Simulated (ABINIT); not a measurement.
## LaSb: single point with PW91

LaSb:

```
La Sb
1.0
     0.00000    3.24500    3.24500
     3.24500    0.00000    3.24500
     3.24500    3.24500    0.00000
La Sb
1 1
Cartesian
  0.0000 0.0000 0.0000
  3.2450 3.2450 3.2450
```

```
Program             : ABINIT 10.8.3 (patched build)
Task                : single point
Functional          : PW91
Potentials or basis : unnamed-code NC PBE
Cutoff              : 1497 eV
k mesh              : 5 × 5 × 5
Occupations         : fermi-dirac, width 0.05 eV
Spin                : no spin polarisation
```

The pressure is 1.5 GPa, the band gap on the k mesh is none (metal or under the smearing width) and the valence electrons inside the program's atomic spheres are La 6.04; Sb 11.27.

Levels at points of the mesh, in eV from the Fermi level:
| k point | band 10 | band 11 | band 12 | band 13 | band 14 | band 15 | band 16 | band 17 |
| --- | --- | --- | --- | --- | --- | --- | --- | --- |
| (0.00, 0.00, 0.00) | -8.85 | 0.30 | 0.30 | 0.30 | 1.40 | 1.40 | 1.40 | 2.00 |

Run time: 7.3 min on 1 thread of Intel(R) Xeon(R) 6975P-C (Granite Rapids), with other jobs on the host, peak memory 0.14 GiB.

Caveat: this build's PW91 may differ from other programs'; the potentials were made for another functional, which shifts forces and pressure. Spin-orbit coupling is left out, which matters for the levels of La, Sb.
